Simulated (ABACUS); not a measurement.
# SbAs (R-3m) in ABACUS: equation of state

How stiff is SbAs in PBE, and what volume does it want? The cell is scaled to several volumes.

Everything below comes from runs of ABACUS 3.10.1. Logs are shortened: lines on timing, memory, paths and dates and some standing lists are left out, and cuts for length are marked.

## 1. The crystal as given

Symmetry: R-3m, No. 166, trigonal system. Conventional cell: a = 4.025 Å, b = 4.025 Å, c = 10.837 Å, α = 90.00°, β = 90.00°, γ = 120.00°. Sb (site symmetry -3m) has 6 As at 2.94 Å as nearest neighbours. As (site symmetry -3m) is surrounded by 6 Sb at 2.94 Å.

Measurements of this composition are mostly on another form, of space group No. 160.

## 2. Equation of state, PBE, 23.83 Å³/atom (volume scaled by 0.94)

Contents of INPUT:

```
INPUT_PARAMETERS
suffix              SbAs
calculation         scf
basis_type          pw
pseudo_dir          ./
symmetry            1
dft_functional      pbe
ecutwfc             84
pseudo_rcut         10
nspin               1
nbands              19
ks_solver           dav
smearing_method     fd
smearing_sigma      0.00367493
scf_thr             1e-08
scf_nmax            100
mixing_type         broyden
mixing_beta         0.7
cal_force           1
cal_stress          1
kpar                4
```

Contents of STRU:

```
ATOMIC_SPECIES
Sb 121.7600 Sb.upf
As 74.9216 As.upf

LATTICE_CONSTANT
1.8897261246

LATTICE_VECTORS
1.9716619403 1.1383395520 3.5385915534
-1.9716619403 1.1383395520 3.5385915534
0.0000000000 -2.2766791040 3.5385915534

ATOMIC_POSITIONS
Direct

Sb
0.0
1
0.5000000000 0.5000000000 0.5000000000 1 1 1

As
0.0
1
0.0000000000 0.0000000000 0.0000000000 1 1 1
```

Contents of KPT:

```
K_POINTS
0
Gamma
8 8 8 0 0 0
```

Potentials or basis: PseudoDojo NC SR 0.4.1 PBE standard, plane waves.

On the command line:

```bash
> OMP_NUM_THREADS=1 mpirun -np 4 abacus > log
```

running log:

```text
ABACUS v3.10.1

               Atomic-orbital Based Ab-initio Computation at UStc

 ------------------------------------------------------------------------------------

 READING GENERAL INFORMATION
                           global_out_dir = OUT.SbAs/
                           global_in_card = INPUT
                               pseudo_dir = ./
                              orbital_dir =
                                    DSIZE = 4
                                    GSIZE = 1

 READING UNITCELL INFORMATION
                                    ntype = 2
                  lattice constant (Bohr) = 1.88973
              lattice constant (Angstrom) = 1

 READING ATOM TYPE 1
                               atom label = Sb
                      L=0, number of zeta = 1
                      L=1, number of zeta = 1
                      L=2, number of zeta = 1
             number of atom for this type = 1

 READING ATOM TYPE 2
                               atom label = As
                      L=0, number of zeta = 1
                      L=1, number of zeta = 1
                      L=2, number of zeta = 1
             number of atom for this type = 1

                        TOTAL ATOM NUMBER = 2
DIRECT COORDINATES
    atom                   x                   y                   z     mag                  vx                  vy                  vz
taud_Sb1            0.5000000000        0.5000000000        0.5000000000  0.0000        0.0000000000        0.0000000000        0.0000000000
taud_As1            0.0000000000        0.0000000000        0.0000000000  0.0000        0.0000000000        0.0000000000        0.0000000000

                          Volume (Bohr^3) = 321.575
                             Volume (A^3) = 47.6525

 Lattice vectors: (Cartesian coordinate: in unit of a_0)
             +1.97166            +1.13834            +3.53859
             -1.97166            +1.13834            +3.53859
                   +0            -2.27668            +3.53859
 Reciprocal vectors: (Cartesian coordinate: in unit of 2 pi/a_0)
            +0.253593           +0.146412          +0.0941994
            -0.253593           +0.146412          +0.0941994
                   +0           -0.292824          +0.0941994
 The esolver type has been set to : ksdft_pw

                PAO radial cut off (Bohr) = 10

 Read in pseudopotential file is Sb.upf
                     pseudopotential type = NC
          exchange-correlation functional = PBE
                 nonlocal core correction = 1
                        valence electrons = 15
                                     lmax = 2
                           number of zeta = 3
                     number of projectors = 6
                           L of projector = 0
[... 5 lines left out ...]
                PAO radial cut off (Bohr) = 10

 Read in pseudopotential file is As.upf
                     pseudopotential type = NC
          exchange-correlation functional = PBE
                 nonlocal core correction = 1
                        valence electrons = 15
                                     lmax = 2
                           number of zeta = 3
                     number of projectors = 6
                           L of projector = 0
                           L of projector = 0
                           L of projector = 1
                           L of projector = 1
                           L of projector = 2
                           L of projector = 2
     initial pseudo atomic orbital number = 18

 SETUP THE ELECTRONS NUMBER
            electron number of element Sb = 15
      total electron number of element Sb = 15
            electron number of element As = 15
      total electron number of element As = 15
            AUTOSET number of electrons:  = 30
                           occupied bands = 15
                                   NBANDS = 19
                                   NLOCAL = 18

%%%%%%%%%%%%%%%%%%%%%%%%%%%%%%%%%%%%%%%%%%%%%%%%%%%%%%%%%%%%%%%%%%%%%%%%%%%%%%%%%%%%%%%%%%%%%%%%%%%%%%%%%%
 Warning: the number of valence electrons in pseudopotential > 5 for Sb: [Kr] 4d10 5s2 5p3
 Warning: the number of valence electrons in pseudopotential > 5 for As: [Ar] 3d10 4s2 4p3
 Pseudopotentials with additional electrons can yield (more) accurate outcomes, but may be less efficient.
 If you're confident that your chosen pseudopotential is appropriate, you can safely ignore this warning.
%%%%%%%%%%%%%%%%%%%%%%%%%%%%%%%%%%%%%%%%%%%%%%%%%%%%%%%%%%%%%%%%%%%%%%%%%%%%%%%%%%%%%%%%%%%%%%%%%%%%%%%%%%

 SETUP THE PLANE WAVE BASIS
 energy cutoff for charge/potential (unit:Ry) = 336
            fft grid for charge/potential = [ 48, 48, 48 ]
                        fft grid division = [ 1, 1, 1 ]
        big fft grid for charge/potential = [ 48, 48, 48 ]
                                     nbxx = 110592
                                     nrxx = 110592

 SETUP PLANE WAVES FOR CHARGE/POTENTIAL
                    number of plane waves = 33441
                         number of sticks = 1401

 PARALLEL PW FOR CHARGE/POTENTIAL
     PROC   COLUMNS(POT)             PW
        1           1401          33441
 --------------- sum -------------------
        1           1401          33441
                            number of |g| = 2406
                                  max |g| = 30.3919
                                  min |g| = 0

----------- Double Check Mixing Parameters Begin ------------
mixing_type: broyden
mixing_beta: 0.7
mixing_gg0: 1
mixing_gg0_min: 0.1
mixing_ndim: 8
----------- Double Check Mixing Parameters End ------------

 LATTICE VECTORS: (CARTESIAN COORDINATE: IN UNIT OF A0)
             +1.97166            +1.13834            +3.53859
             -1.97166            +1.13834            +3.53859
                   +0            -2.27668            +3.53859
                       right hand lattice = 1
                                   NORM_A = 4.20772
                                   NORM_B = 4.20772
                                   NORM_C = 4.20772
                           ALPHA (DEGREE) = 55.8846
                           BETA  (DEGREE) = 55.8846
                           GAMMA (DEGREE) = 55.8846

 The lattice vectors have been changed (STRU_SIMPLE.cif)

(for optimal symmetric configuration:)
[... 13 lines left out ...]
                                       C4 = 0
                                       C6 = 0
                                       S1 = 3
                                       S3 = 0
                                       S4 = 0
                                       S6 = 2
                              POINT GROUP = D_3d
                                       C2 = 3
                                       C3 = 2
                                       C4 = 0
                                       C6 = 0
                                       S1 = 3
                                       S3 = 0
                                       S4 = 0
                                       S6 = 2
               POINT GROUP IN SPACE GROUP = D_3d

 SETUP K-POINTS
                                    nspin = 1
                   Input type of k points = Monkhorst-Pack(Gamma)
                                   nkstot = 512
                       right hand lattice = 1
(for reciprocal lattice: )
                             BRAVAIS TYPE = 7
                     BRAVAIS LATTICE NAME = 07. Rhombohedral (Trigonal) cell
                                    ibrav = 7
                       right hand lattice = 1
(for k-lattice: )
                             BRAVAIS TYPE = 7
                     BRAVAIS LATTICE NAME = 07. Rhombohedral (Trigonal) cell
                                    ibrav = 7
                       right hand lattice = 1
                        ROTATION MATRICES = 12
                               nkstot_ibz = 65
K-POINTS REDUCTION ACCORDING TO SYMMETRY
     IBZ    DIRECT_X    DIRECT_Y    DIRECT_Z  WEIGHT  ibz2bz
       1  0.00000000  0.00000000  0.00000000  0.0020       0
       2  0.12500000  0.00000000  0.00000000  0.0117       1
       3  0.25000000  0.00000000  0.00000000  0.0117       2
       4  0.37500000  0.00000000  0.00000000  0.0117       3
       5  0.50000000  0.00000000  0.00000000  0.0059       4
       6  0.12500000  0.12500000  0.00000000  0.0117       9
[... 22 lines left out ...]
      29  0.25000000  0.25000000  0.12500000  0.0117      82
      30  0.37500000  0.25000000  0.12500000  0.0234      83
[... 35 further k points ...]

                               nkstot now = 65
[... K-POINTS DIRECT COORDINATES: 65 rows ...]

           k-point number in this process = 17
       minimum distributed K point number = 16
[... stars of the k points ...]

[... K-POINTS CARTESIAN COORDINATES: 17 rows ...]

[... K-POINTS DIRECT COORDINATES: 17 rows ...]

 SETUP PLANE WAVES FOR WAVE FUNCTIONS
     energy cutoff for wavefunc (unit:Ry) = 84
              fft grid for wave functions = [ 48, 48, 48 ]
                    number of plane waves = 4989
                         number of sticks = 395

 PARALLEL PW FOR WAVE FUNCTIONS
     PROC   COLUMNS(POT)             PW
        1            395           4989
 --------------- sum -------------------
        1            395           4989

 SETUP NONLOCAL PSEUDOPOTENTIALS IN PLANE WAVE BASIS
 Sb non-local projectors:
 projector 1 L=0
 projector 2 L=0
 projector 3 L=1
 projector 4 L=1
 projector 5 L=2
 projector 6 L=2
 As non-local projectors:
 projector 1 L=0
 projector 2 L=0
 projector 3 L=1
 projector 4 L=1
 projector 5 L=2
 projector 6 L=2
      TOTAL NUMBER OF NONLOCAL PROJECTORS = 36

 Init Non-Local PseudoPotential table :
 Init Non-Local-Pseudopotential done.

                                     npwx = 4195

 Make real space PAO into reciprocal space.
       max mesh points in Pseudopotential = 1001
     dq(describe PAO in reciprocal space) = 0.01
                                    max q = 1104

 number of pseudo atomic orbitals for Sb is 3
WARNING: norm of atomic wavefunction # 3 of atomic type Sb is 0.999907, renormalized

 number of pseudo atomic orbitals for As is 3
WARNING: norm of atomic wavefunction # 3 of atomic type As is 0.99996, renormalized

 -------------------------------------------
 SELF-CONSISTENT
 -------------------------------------------
                                 init_chg = atomic

 PW ALGORITHM --------------- ION=   1  ELEC=   1--------------------------------
 Notice: Threshold on eigenvalues was too large.
 hsover_error=0.3 > DRHO=0.0241062
 Origin diag ethr = 0.01
 New diag ethr = 8.03541e-05

 Density error is 0.0235933898063
                          Error Threshold = 8.03541484279e-05
----------------------------------------------------------
     Energy           Rydberg                 eV
----------------------------------------------------------
 E_KohnSham     -394.0248718812      -5360.9834113047
 E_Harris       -393.9489781907      -5359.9508246708
 E_Fermi        0.8594567029         11.6935083439
----------------------------------------------------------
[... 63 lines left out ...]
 Density error is 1.31903431535e-09
                          Error Threshold = 1.86297808829e-10
----------------------------------------------------------
     Energy           Rydberg                 eV
----------------------------------------------------------
 E_KohnSham     -394.0315122465      -5361.0737581085
 E_KS(sigma->0) -394.0312974970      -5361.0708362917
 E_Harris       -394.0315314489      -5361.0740193710
 E_band         -26.2435173421       -357.0613714142
 E_one_elec     -165.7119123412      -2254.6262343169
 E_Hartree      99.6820037788        1356.2432394486
 E_xc           -93.0398219927       -1265.8717200066
 E_Ewald        -234.9613521923      -3196.8131995999
 E_entropy(-TS) -0.0004294990        -0.0058436337
 E_descf        0.0000000000         0.0000000000
 E_exx          0.0000000000         0.0000000000
 E_Fermi        0.8629371911         11.7408628155
----------------------------------------------------------

 charge density convergence is achieved
 final etot is -5361.0737581 eV
 EFERMI = 11.740862815 eV

 STATE ENERGY(eV) AND OCCUPATIONS    NSPIN == 1
 1/17 kpoint (Cartesian) = 0.0000 0.0000 0.0000 (4183 pws)
       1       -24.0804     0.00390625
       2       -24.0752     0.00390625
       3       -24.0752     0.00390625
       4       -24.0555     0.00390625
       5       -24.0555     0.00390625
       6       -17.6064     0.00390625
[... 11 lines left out ...]
      18        15.9430    1.23826e-39
      19        16.4011    1.29837e-43
[... 88 lines left out ...]
       3       -24.0750      0.0234375
       4       -24.0554      0.0234375
       5       -24.0553      0.0234375
       6       -17.6057      0.0234375
[... 11 lines left out ...]
      18        15.9111    1.40636e-38
      19        16.2402    1.94427e-41

[... levels at 11 further k points ...]

------------------------------------------------------------------------------------------
 TOTAL-FORCE (eV/Angstrom)
------------------------------------------------------------------------------------------
                       Sb1         0.0000000000         0.0000000000         0.0000000000
                       As1         0.0000000000         0.0000000000         0.0000000000
------------------------------------------------------------------------------------------

----------------------------------------------------------------
 TOTAL-STRESS (KBAR)
----------------------------------------------------------------
        44.2432794035         0.0000000000         0.0000000000
         0.0000000000        44.2432794022         0.0000000000
         0.0000000000        -0.0000000000         8.3711103657
----------------------------------------------------------------
 TOTAL-PRESSURE: 32.285890 KBAR

 --------------------------------------------
 !FINAL_ETOT_IS -5361.0737581085295460 eV
 --------------------------------------------
```

Wall time 37 s (4 MPI ranks of Intel Xeon Platinum 8259CL at 2.50GHz (Skylake/Cascade Lake), shared host); peak memory 0.48 GiB.

What came out:

| Item | Value |
| --- | --- |
| Free energy | -5361.0738 eV |
| Pressure | 3.2 GPa |
| Band gap on the k mesh | none (metal or under the smearing width) |

## 3. Equation of state, PBE, 24.33 Å³/atom (volume scaled by 0.96)

INPUT is that of step 2.

STRU, as its differences from that of step 2:

```diff
@@ -8,5 +8,5 @@
 LATTICE_VECTORS
-1.9716619403 1.1383395520 3.5385915534
--1.9716619403 1.1383395520 3.5385915534
-0.0000000000 -2.2766791040 3.5385915534
+1.9855473410 1.1463562918 3.5635120332
+-1.9855473410 1.1463562918 3.5635120332
+0.0000000000 -2.2927125837 3.5635120332
```

KPT is that of step 2.

Potentials or basis: PseudoDojo NC SR 0.4.1 PBE standard, plane waves.

On the command line:

```bash
> OMP_NUM_THREADS=1 mpirun -np 4 abacus > log
```

Run time: 41 s. Hardware: 4 MPI ranks of Intel Xeon Platinum 8259CL at 2.50GHz (Skylake/Cascade Lake), shared host; peak memory 0.48 GiB.

The run converged. Its results:

```yaml
Free_energy: -5361.0890 eV
Pressure: 1.6 GPa
Band_gap_on_the_k_mesh: none (metal or under the smearing width)
```

## 4. Equation of state, PBE, 24.84 Å³/atom (volume scaled by 0.98)

INPUT is that of step 3.

STRU, as its differences from that of step 3:

```diff
@@ -8,5 +8,5 @@
 LATTICE_VECTORS
-1.9855473410 1.1463562918 3.5635120332
--1.9855473410 1.1463562918 3.5635120332
-0.0000000000 -2.2927125837 3.5635120332
+1.9992412037 1.1542624471 3.5880887549
+-1.9992412037 1.1542624471 3.5880887549
+0.0000000000 -2.3085248943 3.5880887549
```

KPT is that of step 3.

On the command line:

```bash
> OMP_NUM_THREADS=1 mpirun -np 4 abacus > log
```

It took 39 s on 4 MPI ranks of Intel Xeon Platinum 8259CL at 2.50GHz (Skylake/Cascade Lake), shared host; peak memory 0.48 GiB.

It converged, with:

| Property | Result |
| --- | --- |
| Free energy | -5361.0944 eV |
| Pressure | 0.1 GPa |
| Band gap on the k mesh | none (metal or under the smearing width) |

## 5. Equation of state, PBE, 25.35 Å³/atom

INPUT is that of step 4.

STRU, as its differences from that of step 4:

```diff
@@ -8,5 +8,5 @@
 LATTICE_VECTORS
-1.9992412037 1.1542624471 3.5880887549
--1.9992412037 1.1542624471 3.5880887549
-0.0000000000 -2.3085248943 3.5880887549
+2.0127500000 1.1620617543 3.6123333333
+-2.0127500000 1.1620617543 3.6123333333
+0.0000000000 -2.3241235086 3.6123333333
```

KPT is that of step 4.

On the command line:

```bash
> OMP_NUM_THREADS=1 mpirun -np 4 abacus > log
```

Run time: 45 s. Hardware: 4 MPI ranks of Intel Xeon Platinum 8259CL at 2.50GHz (Skylake/Cascade Lake), shared host; peak memory 0.48 GiB.

Results (log left out):

| Property | Result |
| --- | --- |
| Free energy | -5361.0911 eV |
| Pressure | -1.2 GPa |
| Band gap on the k mesh | none (metal or under the smearing width) |

## 6. Equation of state, PBE, 25.85 Å³/atom (volume scaled by 1.02)

INPUT is that of step 5.

STRU, as its differences from that of step 5:

```diff
@@ -8,5 +8,5 @@
 LATTICE_VECTORS
-2.0127500000 1.1620617543 3.6123333333
--2.0127500000 1.1620617543 3.6123333333
-0.0000000000 -2.3241235086 3.6123333333
+2.0260798587 1.1697577518 3.6362567678
+-2.0260798587 1.1697577518 3.6362567678
+0.0000000000 -2.3395155036 3.6362567678
```

KPT is that of step 5.

Potentials or basis: PseudoDojo NC SR 0.4.1 PBE standard, plane waves.

On the command line:

```bash
> OMP_NUM_THREADS=1 mpirun -np 4 abacus > log
```

Wall time 43 s (4 MPI ranks of Intel Xeon Platinum 8259CL at 2.50GHz (Skylake/Cascade Lake), shared host); peak memory 0.48 GiB.

Results (log left out):

| Property | Result |
| --- | --- |
| Free energy | -5361.0800 eV |
| Pressure | -2.3 GPa |
| Band gap on the k mesh | none (metal or under the smearing width) |

## 7. Equation of state, PBE, 26.36 Å³/atom (volume scaled by 1.04)

INPUT is that of step 6.

STRU, as its differences from that of step 6:

```diff
@@ -8,5 +8,5 @@
 LATTICE_VECTORS
-2.0260798587 1.1697577518 3.6362567678
--2.0260798587 1.1697577518 3.6362567678
-0.0000000000 -2.3395155036 3.6362567678
+2.0392365900 1.1773537942 3.6598694864
+-2.0392365900 1.1773537942 3.6598694864
+0.0000000000 -2.3547075884 3.6598694864
```

KPT is that of step 6.

On the command line:

```bash
> OMP_NUM_THREADS=1 mpirun -np 4 abacus > log
```

Wall time 44 s (4 MPI ranks of Intel Xeon Platinum 8259CL at 2.50GHz (Skylake/Cascade Lake), shared host); peak memory 0.48 GiB.

Results (log left out):

```yaml
Free_energy: -5361.0620 eV
Pressure: -3.4 GPa
Band_gap_on_the_k_mesh: none (metal or under the smearing width)
```

## 8. Equation of state, PBE, 26.87 Å³/atom (volume scaled by 1.06)

INPUT is that of step 7.

STRU, as its differences from that of step 7:

```diff
@@ -8,5 +8,5 @@
 LATTICE_VECTORS
-2.0392365900 1.1773537942 3.6598694864
--2.0392365900 1.1773537942 3.6598694864
-0.0000000000 -2.3547075884 3.6598694864
+2.0522257083 1.1848530651 3.6831813855
+-2.0522257083 1.1848530651 3.6831813855
+0.0000000000 -2.3697061303 3.6831813855
```

KPT is that of step 7.

On the command line:

```bash
> OMP_NUM_THREADS=1 mpirun -np 4 abacus > log
```

It took 56 s on 4 MPI ranks of Intel Xeon Platinum 8259CL at 2.50GHz (Skylake/Cascade Lake), shared host; peak memory 0.52 GiB.

It converged, with:

```yaml
Free_energy: -5361.0378 eV
Pressure: -4.3 GPa
Band_gap_on_the_k_mesh: none (metal or under the smearing width)
```

## 9. Equation of state, PBE

Potentials or basis: PseudoDojo NC SR 0.4.1 PBE standard, plane waves.

This step only gathers the single runs of the series.

Results:

```
Equilibrium volume                        : 24.89 Å³/atom
Bulk modulus at fixed shape and positions : 67 GPa
Pressure derivative of the bulk modulus   : 4.7
```

Energy against volume, from the lowest point:
```
volume (Å³/atom)  energy (meV/atom)
          23.826              10.33
          24.333               2.70
          24.840               0.00
          25.347               1.67
          25.854               7.21
          26.361              16.22
          26.868              28.30
```

Caveat: the cell was scaled at fixed shape and fractional positions, which overstates the stiffness of a crystal with free parameters, most of all of layers and chains. The run has no spin-orbit coupling, so splittings on Sb are missing.
